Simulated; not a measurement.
Crystal: InTe.

```
Te In
1.0
     3.88236    0.00000    0.00000
     0.00000    3.88236    0.00000
     0.00000    0.00000    3.88236
Te In
1 1
Direct
  0.50000 0.50000 0.50000
  0.00000 0.00000 0.00000
```

The cell comes from a database or a generator and needn't be the stable form of this composition.

Below is the output of the program for this cell. Logs are shortened: lines on timing, memory, paths and dates and some standing lists are left out, and cuts for length are marked.

```text
Warning: RAYON_NUM_THREADS=2 ignored (pool sized by the plan → 2); use --threads N
scf.n_extra_bands = 6 over 15 filled bands (N_el = 29.0): the run solves 21 bands
Engine: dft, x86_64-unknown-linux-gnu
Pseudopotentials: kind: paw
Pseudopotential: Te, paw, valence charge 16, recommended cutoff 420 eV (normal), Te.paw
Pseudopotential: In, paw, valence charge 13, recommended cutoff 420 eV (normal), In.paw
Functional definition: PBE
  parameter kappa = 0.804
  parameter beta = 0.06672455060314922
  exchange = pbe_x(kappa = kappa, mu = beta*pi^2/3)
  correlation = pbe_c(beta = beta)
Crystal: 2 atoms, lattice volume = 58.518 Å³
Basis set: ecut = 420 eV, 1189 PW (Γ), exchange–correlation on 54×54×54 points (8 copies of the dense FFT grid, shifted against one another)
Bands: 21, of which v1, the nominal top of the filled ones, is band 15 counted from 1 (14 counted from 0)
Symmetry: 48 space group operations
Space group: Pm-3m (ITA 221), of the structure as read, at distance tolerance 3.9e-5 Å
k-points: 20 of 343
Non-local potential: Te, projectors of the file, l = 0: 2, l = 1: 2, l = 2: 2, l = 3: 2
Non-local potential: In, projectors of the file, l = 0: 2, l = 1: 2, l = 2: 2, l = 3: 2
PAW form: soft (Blöchl's): semilocal exchange-correlation on the pseudo side does not see the compensation charge
PAW one-centre angular grid: Te, 590 points (default); XC on 64 Gauss nodes
PAW one-centre angular grid: In, 590 points (default); XC on 64 Gauss nodes
Initial density: superposition of atomic densities (neutral atoms: chi_scale 0, normalization atom), corrected by the library's trained network
Initial wavefunctions: pseudopotential atomic-orbital guess
Functional: x = pbe(κ = 0.804, μ = 0.2195149727645171), c = pbe(β = 0.06672455060314922)
SCF iter   1: F=—  HF=-12577.962263 eV  |F-HF|=—  |Δ(HF+E_count)|=         —  Δρ=2.74e-3  dr2=1.29e-2  ethr=1.77e-3  ⟨swp⟩=6.8  Hψ=2239  notcnv=0
preconditioner: auto → Resta (q_TF=auto, 2.427 Å⁻¹)  ε∞=2.8  [insulator: Δε(μ)=0.155 eV  Ē_g=15.656 eV  σ=0.050 eV  W_gap=0.53  n_scr=18 (ndim 8)  ℏωp=21.2 eV  f_vac=0.000  D(μ)=2.16/eV (n_scr^D=18)  ε∞_Penn≈2.8]
SCF iter   2: F=—  HF=-12577.957564 eV  |F-HF|=—  |Δ(HF+E_count)|=   4.70e-3  Δρ=7.64e-4  dr2=6.70e-4  ethr=4.44e-5  ⟨swp⟩=2.3  Hψ=704  notcnv=0  defer=28
preconditioner: auto → Kerker (q_TF=auto, 2.427 Å⁻¹)  [metal: Δε(μ)=0.119 eV  Ē_g=15.689 eV  σ=0.050 eV  W_gap=0.44  n_scr=18 (ndim 8)  ℏωp=21.2 eV  f_vac=0.000  D(μ)=2.22/eV (n_scr^D=18)]
SCF iter   3: F=—  HF=-12577.957435 eV  |F-HF|=—  |Δ(HF+E_count)|=   1.29e-4  Δρ=3.39e-4  dr2=8.49e-5  ethr=2.31e-6  ⟨swp⟩=2.4  Hψ=559  notcnv=0  defer=28
SCF iter   4: F=—  HF=-12577.957479 eV  |F-HF|=—  |Δ(HF+E_count)|=   4.45e-5  Δρ=1.29e-4  dr2=1.02e-5  ethr=2.93e-7  ⟨swp⟩=2.4  Hψ=672  notcnv=0  defer=28
SCF iter   5: F=—  HF=-12577.957482 eV  |F-HF|=—  |Δ(HF+E_count)|=   2.51e-6  Δρ=3.57e-5  dr2=8.49e-7  ethr=3.52e-8  ⟨swp⟩=2.5  Hψ=531  notcnv=0  defer=28
SCF iter   6: F=-12577.957482 eV  HF=-12577.957482 eV  |F-HF|=3.38e-8  |Δ(HF+E_count)|=   4.69e-9  Δρ=1.03e-5  dr2=3.63e-8  ethr=3.45e-10  ⟨swp⟩=9.1  Hψ=2118  notcnv=0
SCF 1 converged in 6 iterations: F = -12577.957482 eV  dr2 = 3.63e-8
  greatest PAW one-centre occupation: 0.998 electrons in one spin orbital (limit 2), on the Te atom at site 0 (counted from 0), in its partial waves of l = 2
NSCF: frozen V_eff on 86 k-points
SCF converged after 6 iterations
Free energy (F): -12577.957482 eV
Harris-Foulkes:  -12577.957482 eV  (|F-HF|=3.38e-8)
Internal energy: -12577.939667 eV  (E = F + TS)
E sigma→0 (E₀):  -12577.948574 eV
Entropy (-TS):   -0.017815 eV (-8.908 meV/atom)
Fermi energy:    9.620672 eV
--- Per-component energies (eV) ---
  E_band       = -273.898641
  E_kinetic    = 420.457486
  E_local      = -2222.618179  (includes V_loc(G=0)·N_el)
  E_nonlocal   = 56.231731
  E_hartree    = 1176.917942
  E_xc         = -339.744341
  E_vxc        = -203.321023  (∫ρ·V_xc dr)
  E_paw        = -8814.264075  (= ΣΔE_a)
  E_vpaw       = -678.491008  (= ΣTr[D̂ρ^β])
  E_aug_tail   = -0.000172  (compensation charges beyond the density's cutoff)
  E_ewald      = -2854.920059
  E_smearing   = -0.017815  (= −TS)
  E_closure    = -0.000000  (closes the sum)
  Σ components = -12577.957482   (vs F -12577.957482, Δ=0.00e0)
--- Forces (eV/Å), atoms counted from 1 ---
  atom   1  Te     0.00000000    -0.00000000    -0.00000000
  atom   2  In     0.00000000    -0.00000000    -0.00000000
  max |Σ_I F_I| component: 1.80e-29 eV/Å
--- Stress (GPa, compression-positive) ---
        0.098147       0.000000       0.000000
        0.000000       0.098147      -0.000000
        0.000000      -0.000000       0.098147
  P = ⅓ Tr σ = 0.0981 GPa (0.981 kbar)
--- Band table (eV; the first three rows and the last of 20) ---
  k-point 0: bands = ["-27.0123", "-27.0123", "-27.0071", "-27.0071", "-27.0071", "-4.9075", "-4.9075", "-4.8157", "-4.8157", "-4.8157", "-2.4751", "6.2999", "8.2760", "8.2760", "8.2760", "13.7535", "13.7535", "16.7026", "16.7026", "16.7026", "21.4566"]
  k-point 1: bands = ["-27.0122", "-27.0112", "-27.0073", "-27.0073", "-27.0070", "-4.9065", "-4.8925", "-4.8223", "-4.8223", "-4.8152", "-2.3334", "5.4436", "8.4514", "8.4514", "8.6438", "13.9123", "14.4957", "16.0180", "16.0180", "16.0287", "20.2941"]
  k-point 2: bands = ["-27.0122", "-27.0087", "-27.0079", "-27.0079", "-27.0070", "-4.9042", "-4.8590", "-4.8371", "-4.8371", "-4.8143", "-1.9590", "4.0063", "8.9202", "8.9202", "9.3500", "13.4418", "14.3753", "14.6329", "14.6329", "17.8490", "18.4212"]
  k-point 19: bands = ["-27.0096", "-27.0096", "-27.0096", "-27.0038", "-27.0038", "-4.8941", "-4.8879", "-4.8879", "-4.7797", "-4.7797", "-0.2995", "6.1670", "6.8643", "6.8643", "7.2988", "9.8366", "9.8366", "10.7449", "22.7002", "23.0887", "23.0887"]
```

What input gives this log?

Band structure with PBE, no spin polarisation. The files as run (others can give the same):

input.yaml
```yaml
crystal:
  lattice:
    - [3.882356, 0.0, 0.0]
    - [0.0, 3.882356, 0.0]
    - [0.0, 0.0, 3.882356]
  atoms:
    - { symbol: Te, position: [0.5, 0.5, 0.5] }
    - { symbol: In, position: [0.0, 0.0, 0.0] }
hamiltonian:
  xc: pbe
  pseudopotentials: { kind: paw }
kpoints:
  mp_grid: { grid: [7, 7, 7] }
  band_path:
    path:
      - [[0.0, 0.0, 0.0], [0.0, 0.5, 0.0], [0.5, 0.5, 0.0], [0.0, 0.0, 0.0], [0.5, 0.5, 0.5], [0.0, 0.5, 0.0]]
      - [[0.5, 0.5, 0.0], [0.5, 0.5, 0.5]]
    npoints: 14
scf:
  occupations: { method: fermi_dirac, width: 0.05 }
  n_extra_bands: 6
output:
  forces: true
  stress: true
  eigenvalues: true
  fatbands: false
```

Potentials or basis: built-in PAW.
Run with:
```bash
$ dft run input.yaml --threads 2 --pin off --max-ram 5632MiB --backend cpu --events-out ev --progress --plain --runs-dir out
```

Caveat: spin-orbit coupling is left out, which moves the levels of the heavy elements.

The PBE band structure behind this (2 atoms in its input) took 4.5 s (wall time) on 2 threads of Intel Xeon at 2.5 GHz (Skylake/Cascade Lake), with a peak memory of 0.35 GiB. The host was shared, so the time is rough. The program was a development build.
